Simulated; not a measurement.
## NaYSe$_{2}$: input, output and frames of a trajectory

Computed with DFT PBE, scalar-relativistic, plane waves, PAW. The runs took a 420 eV cutoff, a shifted (0.5, 0.5, 0.5 steps) 2×2×2 mesh and Fermi–Dirac smearing (0.22 eV). The mesh is coarse. No spin polarisation.

16 atoms, starting at 1.10 times the perfect crystal's volume (space group R-3m, the cell as given, not relaxed at this level); Langevin thermostat at 2600 K (friction 0.005 fs⁻¹), fixed cell; 20 steps of 3 fs. The run is short and not equilibrated.

The calculation finished and met its thresholds.

Command:
```bash
dft run input.yaml --threads 4 --pin off --max-ram 5120MiB --backend cpu --events-out ev --progress --plain --runs-dir out
```

Input:
```yaml
crystal:
  lattice:
    - [4.2568287678, 7.373043705, 0.0]
    - [-4.2568287678, 7.373043705, 0.0]
    - [0.0, 4.91536247, 7.1456073188]
  atoms:
    - { symbol: Na, position: [0.0, 0.0, 0.0] }
    - { symbol: Na, position: [0.0, 0.5, 0.0] }
    - { symbol: Na, position: [0.5, 0.0, 0.0] }
    - { symbol: Na, position: [0.5, 0.5, 0.0] }
    - { symbol: "Y", position: [0.5, 0.5, 0.5] }
    - { symbol: "Y", position: [0.5, 0.0, 0.5] }
    - { symbol: "Y", position: [0.0, 0.5, 0.5] }
    - { symbol: "Y", position: [0.0, 0.0, 0.5] }
    - { symbol: Se, position: [0.24403962, 0.24403962, 0.26788114] }
    - { symbol: Se, position: [0.24403962, 0.74403962, 0.26788114] }
    - { symbol: Se, position: [0.74403962, 0.24403962, 0.26788114] }
    - { symbol: Se, position: [0.74403962, 0.74403962, 0.26788114] }
    - { symbol: Se, position: [0.75596038, 0.75596038, 0.73211886] }
    - { symbol: Se, position: [0.75596038, 0.25596038, 0.73211886] }
    - { symbol: Se, position: [0.25596038, 0.75596038, 0.73211886] }
    - { symbol: Se, position: [0.25596038, 0.25596038, 0.73211886] }
basis:
  ecutwfc: 420
kpoints:
  mp_grid: { grid: [2, 2, 2], shift: [0.5, 0.5, 0.5] }
hamiltonian:
  xc: pbe
scf:
  occupations: { method: fermi_dirac, width: 0.2241 }
  lower_state_search: "off"
  convergence: { dr2_threshold: 1.0e-07 }
output:
  forces: true
  stress: true
md:
  timestep: 3.0
  n_steps: 20
  ensemble: nvt_langevin
  temperature: 2600.0
  initial_velocities: maxwell_boltzmann
  seed: 93134
  friction: 0.005
```

Output (its end):
```
...
md step    20: t =    60.00 fs T =   807.9 K  F+E_penalty+E_count = -65116.28447146 eV  E_kin = 1.670832 eV  P_inst = 1.3151 GPa (7 SCF iters)
SCF converged after 7 iterations
Free energy (F): -65116.284471 eV
Harris-Foulkes:  -65116.284471 eV  (|F-HF|=1.03e-8)
Internal energy: -65116.190445 eV  (E = F + TS)
E sigma→0 (E₀):  -65116.237458 eV
Entropy (-TS):   -0.094026 eV (-5.877 meV/atom)
Fermi energy:    6.866336 eV
--- Per-component energies (eV) ---
  E_band       = -4569.096140
  E_kinetic    = 2659.884987
  E_local      = -29311.062297  (includes V_loc(G=0)·N_el)
  E_nonlocal   = -4113.332130
  E_hartree    = 13300.316296
  E_xc         = -1691.762299
  E_vxc        = -1793.471185  (∫ρ·V_xc dr)
  E_paw        = -27639.753674  (= ΣΔE_a)
  E_vpaw       = 1388.253880  (= ΣTr[D̂ρ^β])
  E_aug_tail   = -0.004849  (compensation charges beyond the density's cutoff)
  E_ewald      = -18320.476479
  E_smearing   = -0.094026  (= −TS)
  E_closure    = -0.000000  (closes the sum)
  Σ components = -65116.284471   (vs F -65116.284471, Δ=0.00e0)
--- Forces (eV/Å), atoms counted from 1 ---
  atom   1  Na    -0.20338207    -0.38907886     0.12420699
  atom   2  Na    -0.15810258    -0.01646876    -0.31360714
  atom   3  Na    -0.01719455     0.79986751    -0.12730503
  atom   4  Na    -0.93819922     0.17352145     0.59416965
  atom   5  Y     -0.88521846     2.65220015    -0.35572263
  atom   6  Y      1.52282484    -0.97574193    -1.47146205
  atom   7  Y     -1.27200082    -0.10983657    -1.40097572
  atom   8  Y     -0.26000858     3.00702321     1.89865750
  atom   9  Se    -0.18164804     0.44856612     1.52245038
  atom  10  Se     2.64778478    -1.47829545    -1.09660915
  atom  11  Se    -1.02951917    -0.15657696    -1.39636306
  atom  12  Se     0.59001244     0.21922451    -0.04224578
  atom  13  Se    -0.19208833    -1.17473644     0.53446363
  atom  14  Se     1.04943843    -1.14992675    -1.11806582
  atom  15  Se    -0.33403466    -0.75532453     0.90428377
  atom  16  Se    -0.33867429    -1.09440297     1.74414903
  max |Σ_I F_I| component: 2.46e-5 eV/Å
--- Stress (GPa, compression-positive) ---
        0.965735      -0.750195      -1.559700
       -0.750195       0.189378      -1.971575
       -1.559700      -1.971576       1.596626
  P = ⅓ Tr σ = 0.9172 GPa (9.172 kbar)
--- MD trajectory: 20 steps, t = 0.0 → 60.0 fs ---
  final state: T = 807.9 K   F+E_penalty+E_count = -65116.28447146 eV   E_kin = 1.670832 eV
```

Frames along the run (Å, eV/Å; dE is the potential energy from the first frame):

```xyz
16
Lattice="4.257 7.373 0.000 -4.257 7.373 0.000 0.000 4.915 7.146" Properties=species:S:1:pos:R:3:forces:R:3 pbc="T T T" time_fs=0.00 dE_eV=0.0000 T_K=2438
Na    0.000    0.000    0.000    0.000    0.000    0.000
Na   -2.128    3.687    0.000    0.000    0.000    0.000
Na    2.128    3.687    0.000    0.000    0.000    0.000
Na    0.000    7.373    0.000    0.000    0.000    0.000
Y     0.000    9.831    3.573    0.000    0.000    0.000
Y     2.128    6.144    3.573    0.000    0.000    0.000
Y    -2.128    6.144    3.573    0.000    0.000    0.000
Y     0.000    2.458    3.573    0.000    0.000    0.000
Se    0.000    4.915    1.914    0.000   -0.004    0.473
Se   -2.128    8.602    1.914    0.000   -0.004    0.473
Se    2.128    8.602    1.914    0.000   -0.004    0.473
Se    0.000   12.288    1.914    0.000   -0.004    0.473
Se    0.000   14.746    5.231    0.000    0.004   -0.473
Se    2.128   11.060    5.231    0.000    0.004   -0.473
Se   -2.128   11.060    5.231    0.000    0.004   -0.473
Se    0.000    7.373    5.231    0.000    0.004   -0.473
16
Lattice="4.257 7.373 0.000 -4.257 7.373 0.000 0.000 4.915 7.146" Properties=species:S:1:pos:R:3:forces:R:3 pbc="T T T" time_fs=6.00 dE_eV=0.0824 T_K=2314
Na    0.039    0.025   -0.034    0.004   -0.061    0.016
Na   -2.151    3.770    0.050    0.017    0.000   -0.078
Na    2.176    3.677    0.037   -0.025    0.030   -0.029
Na    0.126    7.377    0.015   -0.173   -0.017   -0.034
Y     0.014    9.790    3.510   -0.224    0.290    0.225
Y     2.079    6.165    3.598    0.202   -0.287   -0.014
Y    -2.132    6.111    3.626   -0.062    0.064   -0.193
Y    -0.008    2.428    3.545    0.179    0.224    0.173
Se    0.005    4.889    1.882   -0.033    0.125    0.628
Se   -2.170    8.590    1.892    0.174   -0.037    0.513
Se    2.142    8.588    1.924   -0.043    0.027    0.338
Se    0.007   12.275    1.955   -0.018    0.079    0.384
Se    0.021   14.800    5.238   -0.085   -0.146   -0.443
Se    2.111   11.100    5.276    0.086   -0.195   -0.640
Se   -2.131   11.080    5.207    0.008   -0.052   -0.482
Se   -0.002    7.405    5.211   -0.006   -0.047   -0.365
16
Lattice="4.257 7.373 0.000 -4.257 7.373 0.000 0.000 4.915 7.146" Properties=species:S:1:pos:R:3:forces:R:3 pbc="T T T" time_fs=9.00 dE_eV=0.1744 T_K=2239
Na    0.052    0.041   -0.053    0.007   -0.089    0.025
Na   -2.162    3.807    0.070    0.024    0.004   -0.107
Na    2.197    3.673    0.058   -0.038    0.048   -0.043
Na    0.177    7.383    0.018   -0.255   -0.024   -0.029
Y     0.021    9.772    3.481   -0.326    0.411    0.307
Y     2.057    6.172    3.613    0.290   -0.405   -0.055
Y    -2.133    6.096    3.654   -0.097    0.101   -0.302
Y    -0.009    2.411    3.530    0.250    0.350    0.233
Se    0.008    4.878    1.868   -0.049    0.182    0.702
Se   -2.190    8.585    1.884    0.264   -0.051    0.513
Se    2.150    8.579    1.927   -0.061    0.041    0.287
Se    0.010   12.268    1.976   -0.013    0.119    0.341
Se    0.034   14.829    5.244   -0.129   -0.230   -0.416
Se    2.101   11.124    5.300    0.141   -0.314   -0.705
Se   -2.130   11.089    5.192   -0.005   -0.073   -0.459
Se   -0.004    7.421    5.199   -0.005   -0.070   -0.292
16
Lattice="4.257 7.373 0.000 -4.257 7.373 0.000 0.000 4.915 7.146" Properties=species:S:1:pos:R:3:forces:R:3 pbc="T T T" time_fs=15.00 dE_eV=0.4303 T_K=1791
Na    0.082    0.062   -0.083   -0.009   -0.140    0.034
Na   -2.183    3.884    0.096    0.038    0.002   -0.148
Na    2.233    3.651    0.104   -0.056    0.102   -0.075
Na    0.257    7.398    0.009   -0.410   -0.021    0.025
Y     0.032    9.740    3.436   -0.476    0.643    0.405
Y     2.017    6.183    3.645    0.466   -0.616   -0.203
Y    -2.131    6.074    3.707   -0.184    0.115   -0.507
Y    -0.010    2.378    3.499    0.317    0.623    0.332
Se    0.012    4.859    1.844   -0.071    0.280    0.831
Se   -2.239    8.580    1.881    0.499   -0.106    0.444
Se    2.161    8.550    1.940   -0.103    0.097    0.166
Se    0.015   12.250    2.010    0.011    0.192    0.286
Se    0.060   14.887    5.246   -0.205   -0.414   -0.293
Se    2.083   11.167    5.350    0.267   -0.524   -0.827
Se   -2.121   11.106    5.158   -0.047   -0.130   -0.362
Se   -0.005    7.448    5.176   -0.037   -0.104   -0.108
16
Lattice="4.257 7.373 0.000 -4.257 7.373 0.000 0.000 4.915 7.146" Properties=species:S:1:pos:R:3:forces:R:3 pbc="T T T" time_fs=18.00 dE_eV=0.5881 T_K=1606
Na    0.096    0.066   -0.094   -0.021   -0.158    0.035
Na   -2.197    3.924    0.104    0.049   -0.003   -0.165
Na    2.245    3.639    0.125   -0.059    0.129   -0.091
Na    0.290    7.404    0.006   -0.484   -0.008    0.065
Y     0.039    9.725    3.421   -0.539    0.761    0.421
Y     1.999    6.187    3.661    0.558   -0.694   -0.289
Y    -2.129    6.067    3.729   -0.237    0.115   -0.590
Y    -0.010    2.362    3.482    0.325    0.771    0.394
Se    0.014    4.849    1.834   -0.084    0.332    0.879
Se   -2.265    8.579    1.884    0.648   -0.151    0.380
Se    2.170    8.535    1.950   -0.151    0.115    0.090
Se    0.017   12.244    2.022    0.024    0.207    0.282
Se    0.071   14.915    5.246   -0.228   -0.512   -0.216
Se    2.075   11.188    5.373    0.328   -0.614   -0.882
Se   -2.116   11.116    5.140   -0.062   -0.169   -0.296
Se   -0.005    7.462    5.167   -0.066   -0.119   -0.017
16
Lattice="4.257 7.373 0.000 -4.257 7.373 0.000 0.000 4.915 7.146" Properties=species:S:1:pos:R:3:forces:R:3 pbc="T T T" time_fs=24.00 dE_eV=0.9771 T_K=1566
Na    0.121    0.063   -0.118   -0.043   -0.188    0.044
Na   -2.228    3.999    0.121    0.070   -0.003   -0.201
Na    2.263    3.600    0.155   -0.061    0.195   -0.109
Na    0.347    7.420    0.009   -0.619    0.019    0.137
Y     0.052    9.699    3.398   -0.657    1.037    0.432
Y     1.962    6.194    3.689    0.737   -0.854   -0.441
Y    -2.116    6.057    3.767   -0.395    0.090   -0.731
Y    -0.009    2.323    3.447    0.279    1.142    0.587
Se    0.021    4.831    1.809   -0.128    0.420    0.984
Se   -2.316    8.578    1.900    1.000   -0.303    0.155
Se    2.184    8.504    1.981   -0.262    0.144   -0.122
Se    0.009   12.237    2.039    0.086    0.216    0.295
Se    0.089   14.968    5.250   -0.247   -0.722   -0.068
Se    2.063   11.220    5.414    0.438   -0.746   -0.986
Se   -2.106   11.136    5.103   -0.090   -0.255   -0.150
Se   -0.011    7.494    5.154   -0.108   -0.191    0.174
16
Lattice="4.257 7.373 0.000 -4.257 7.373 0.000 0.000 4.915 7.146" Properties=species:S:1:pos:R:3:forces:R:3 pbc="T T T" time_fs=27.00 dE_eV=1.2126 T_K=1582
Na    0.126    0.060   -0.128   -0.051   -0.204    0.049
Na   -2.241    4.032    0.129    0.074    0.001   -0.215
Na    2.277    3.571    0.166   -0.070    0.242   -0.114
Na    0.369    7.428    0.003   -0.684    0.043    0.197
Y     0.053    9.689    3.387   -0.683    1.176    0.421
Y     1.940    6.198    3.701    0.835   -0.943   -0.530
Y    -2.107    6.055    3.785   -0.485    0.049   -0.795
Y    -0.006    2.302    3.429    0.193    1.375    0.708
Se    0.024    4.822    1.793   -0.144    0.461    1.043
Se   -2.342    8.580    1.908    1.219   -0.423   -0.002
Se    2.191    8.487    1.999   -0.341    0.156   -0.245
Se    0.002   12.236    2.051    0.125    0.216    0.285
Se    0.096   14.992    5.251   -0.243   -0.830    0.020
Se    2.054   11.233    5.431    0.507   -0.794   -1.044
Se   -2.104   11.143    5.082   -0.104   -0.291   -0.066
Se   -0.014    7.512    5.146   -0.148   -0.232    0.289
16
Lattice="4.257 7.373 0.000 -4.257 7.373 0.000 0.000 4.915 7.146" Properties=species:S:1:pos:R:3:forces:R:3 pbc="T T T" time_fs=33.00 dE_eV=1.7838 T_K=1366
Na    0.136    0.053   -0.142   -0.074   -0.244    0.046
Na   -2.263    4.096    0.148    0.066    0.008   -0.248
Na    2.300    3.510    0.184   -0.081    0.354   -0.133
Na    0.407    7.442   -0.014   -0.826    0.108    0.345
Y     0.050    9.661    3.358   -0.720    1.473    0.422
Y     1.899    6.209    3.728    1.028   -1.166   -0.696
Y    -2.096    6.056    3.816   -0.641   -0.089   -0.868
Y    -0.002    2.261    3.393   -0.099    1.940    1.052
Se    0.026    4.811    1.757   -0.169    0.515    1.165
Se   -2.390    8.589    1.926    1.751   -0.751   -0.421
Se    2.203    8.450    2.036   -0.515    0.180   -0.533
Se   -0.019   12.237    2.075    0.217    0.186    0.250
Se    0.107   15.033    5.249   -0.227   -1.032    0.223
Se    2.034   11.251    5.463    0.682   -0.846   -1.212
Se   -2.103   11.150    5.040   -0.133   -0.352    0.094
Se   -0.017    7.544    5.136   -0.260   -0.284    0.514
16
Lattice="4.257 7.373 0.000 -4.257 7.373 0.000 0.000 4.915 7.146" Properties=species:S:1:pos:R:3:forces:R:3 pbc="T T T" time_fs=36.00 dE_eV=2.0956 T_K=1201
Na    0.144    0.054   -0.142   -0.095   -0.270    0.036
Na   -2.265    4.127    0.159    0.045    0.011   -0.265
Na    2.298    3.484    0.190   -0.071    0.405   -0.141
Na    0.423    7.450   -0.022   -0.897    0.151    0.427
Y     0.050    9.649    3.345   -0.746    1.612    0.419
Y     1.881    6.215    3.744    1.116   -1.258   -0.772
Y    -2.091    6.057    3.832   -0.715   -0.151   -0.900
Y     0.000    2.242    3.377   -0.276    2.233    1.268
Se    0.028    4.810    1.744   -0.180    0.527    1.219
Se   -2.412    8.593    1.935    2.055   -0.925   -0.650
Se    2.209    8.433    2.057   -0.600    0.182   -0.687
Se   -0.031   12.239    2.087    0.270    0.165    0.225
Se    0.111   15.048    5.247   -0.220   -1.103    0.322
Se    2.024   11.258    5.478    0.779   -0.872   -1.296
Se   -2.101   11.156    5.021   -0.152   -0.400    0.177
Se   -0.020    7.561    5.134   -0.313   -0.306    0.619
16
Lattice="4.257 7.373 0.000 -4.257 7.373 0.000 0.000 4.915 7.146" Properties=species:S:1:pos:R:3:forces:R:3 pbc="T T T" time_fs=42.00 dE_eV=2.7299 T_K=986
Na    0.158    0.073   -0.139   -0.128   -0.325    0.011
Na   -2.268    4.182    0.177    0.003    0.019   -0.295
Na    2.298    3.431    0.187   -0.059    0.501   -0.133
Na    0.453    7.460   -0.044   -1.064    0.254    0.625
Y     0.060    9.633    3.320   -0.845    1.852    0.387
Y     1.855    6.224    3.780    1.248   -1.394   -0.901
Y    -2.080    6.060    3.858   -0.831   -0.215   -0.996
Y    -0.005    2.210    3.347   -0.545    2.774    1.700
Se    0.031    4.816    1.718   -0.188    0.526    1.311
Se   -2.446    8.600    1.948    2.614   -1.234   -1.060
Se    2.218    8.405    2.095   -0.773    0.128   -1.007
Se   -0.054   12.236    2.110    0.362    0.150    0.160
Se    0.114   15.067    5.241   -0.207   -1.198    0.481
Se    2.015   11.277    5.499    0.986   -0.984   -1.445
Se   -2.097   11.164    4.987   -0.191   -0.475    0.338
Se   -0.029    7.600    5.128   -0.381   -0.380    0.824
16
Lattice="4.257 7.373 0.000 -4.257 7.373 0.000 0.000 4.915 7.146" Properties=species:S:1:pos:R:3:forces:R:3 pbc="T T T" time_fs=45.00 dE_eV=3.0409 T_K=995
Na    0.164    0.084   -0.145   -0.141   -0.351    0.015
Na   -2.267    4.207    0.181   -0.026    0.025   -0.300
Na    2.301    3.397    0.182   -0.055    0.555   -0.123
Na    0.463    7.468   -0.052   -1.122    0.289    0.703
Y     0.065    9.624    3.312   -0.888    1.986    0.321
Y     1.844    6.225    3.799    1.311   -1.421   -0.994
Y    -2.076    6.064    3.872   -0.891   -0.231   -1.066
Y    -0.012    2.200    3.332   -0.565    3.004    1.851
Se    0.034    4.818    1.703   -0.186    0.523    1.356
Se   -2.457    8.601    1.951    2.801   -1.343   -1.185
Se    2.225    8.394    2.114   -0.900    0.062   -1.166
Se   -0.065   12.235    2.121    0.408    0.139    0.130
Se    0.115   15.079    5.237   -0.199   -1.249    0.559
Se    2.013   11.289    5.507    1.063   -1.037   -1.483
Se   -2.097   11.166    4.967   -0.205   -0.515    0.429
Se   -0.034    7.619    5.122   -0.406   -0.436    0.953
16
Lattice="4.257 7.373 0.000 -4.257 7.373 0.000 0.000 4.915 7.146" Properties=species:S:1:pos:R:3:forces:R:3 pbc="T T T" time_fs=51.00 dE_eV=3.5609 T_K=891
Na    0.169    0.096   -0.157   -0.170   -0.395    0.046
Na   -2.265    4.253    0.186   -0.097    0.024   -0.295
Na    2.297    3.328    0.166   -0.030    0.660   -0.096
Na    0.453    7.479   -0.063   -1.143    0.308    0.774
Y     0.072    9.605    3.302   -0.923    2.341    0.010
Y     1.820    6.222    3.837    1.456   -1.368   -1.208
Y    -2.063    6.073    3.898   -1.064   -0.205   -1.240
Y    -0.031    2.194    3.308   -0.449    3.238    2.018
Se    0.036    4.824    1.678   -0.177    0.507    1.431
Se   -2.472    8.597    1.952    2.953   -1.456   -1.269
Se    2.238    8.371    2.141   -1.142   -0.090   -1.389
Se   -0.094   12.235    2.139    0.500    0.115    0.086
Se    0.117   15.100    5.233   -0.191   -1.287    0.645
Se    2.006   11.312    5.510    1.149   -1.121   -1.433
Se   -2.094   11.163    4.927   -0.248   -0.578    0.612
Se   -0.047    7.669    5.104   -0.424   -0.692    1.307
16
Lattice="4.257 7.373 0.000 -4.257 7.373 0.000 0.000 4.915 7.146" Properties=species:S:1:pos:R:3:forces:R:3 pbc="T T T" time_fs=54.00 dE_eV=3.7546 T_K=687
Na    0.170    0.091   -0.162   -0.177   -0.402    0.071
Na   -2.266    4.272    0.193   -0.122    0.017   -0.300
Na    2.297    3.297    0.162   -0.020    0.710   -0.097
Na    0.445    7.487   -0.063   -1.118    0.293    0.764
Y     0.076    9.597    3.297   -0.933    2.504   -0.147
Y     1.809    6.218    3.853    1.507   -1.308   -1.287
Y    -2.054    6.079    3.909   -1.149   -0.171   -1.309
Y    -0.038    2.195    3.299   -0.393    3.237    2.040
Se    0.039    4.828    1.667   -0.178    0.492    1.465
Se   -2.473    8.599    1.952    2.930   -1.495   -1.258
Se    2.239    8.359    2.150   -1.160   -0.131   -1.445
Se   -0.106   12.231    2.147    0.537    0.132    0.057
Se    0.118   15.108    5.236   -0.184   -1.273    0.631
Se    2.002   11.324    5.507    1.159   -1.151   -1.368
Se   -2.090   11.158    4.908   -0.280   -0.605    0.699
Se   -0.052    7.694    5.097   -0.418   -0.851    1.483
16
Lattice="4.257 7.373 0.000 -4.257 7.373 0.000 0.000 4.915 7.146" Properties=species:S:1:pos:R:3:forces:R:3 pbc="T T T" time_fs=60.00 dE_eV=3.9206 T_K=808
Na    0.177    0.064   -0.168   -0.203   -0.389    0.124
Na   -2.266    4.312    0.214   -0.158   -0.016   -0.314
Na    2.305    3.254    0.166   -0.017    0.800   -0.127
Na    0.429    7.508   -0.030   -0.938    0.174    0.594
Y     0.076    9.586    3.284   -0.885    2.652   -0.356
Y     1.794    6.199    3.890    1.523   -0.976   -1.471
Y    -2.038    6.096    3.927   -1.272   -0.110   -1.401
Y    -0.047    2.207    3.296   -0.260    3.007    1.899
Se    0.053    4.835    1.646   -0.182    0.449    1.522
Se   -2.457    8.601    1.950    2.648   -1.478   -1.097
Se    2.233    8.336    2.163   -1.030   -0.157   -1.396
Se   -0.124   12.219    2.173    0.590    0.219   -0.042
Se    0.122   15.112    5.251   -0.192   -1.175    0.534
Se    2.004   11.346    5.494    1.049   -1.150   -1.118
Se   -2.082   11.150    4.870   -0.334   -0.755    0.904
Se   -0.066    7.733    5.085   -0.339   -1.094    1.744
```

Wall time of the runs with 16 atoms in the input: PBE single point, 7 s; PBE dynamics run, 2.9 min. They ran on 4 threads (processor not recorded). Each time covers all that its run computed. The program was a development build.
